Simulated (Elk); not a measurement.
The system is GaN.

```
Ga N
1.0
     0.00000    2.25350    2.25350
     2.25350    0.00000    2.25350
     2.25350    2.25350    0.00000
Ga N
1 1
Direct
  0.00000 0.00000 0.00000
  0.25000 0.25000 0.25000
```

The cell is a database's computed one.

Base run:

```yaml
Program: Elk 11.2.3 (patched build)
Functional: LDA
Potentials_or_basis: APW+lo
rgkmax: 8
k_mesh: 10 × 10 × 10
Occupations: fermi-dirac, width 0.05 eV
Spin: no spin polarisation
```

Its results: band gap on the k mesh 1.73 eV, direct.

The run is repeated on the same cell with these changes: functional from LDA to PBEsol. What comes out?

Band gap on the k mesh 1.67 eV, direct.

Not every run made on this cell is shown here.

Wall times with 2 atoms in the input: LDA band structure, 68 s; PBEsol band structure, 70 s. They ran on 2 threads of Arm Neoverse N1. Each time covers all that its run computed. The hosts were shared, so the times are rough.
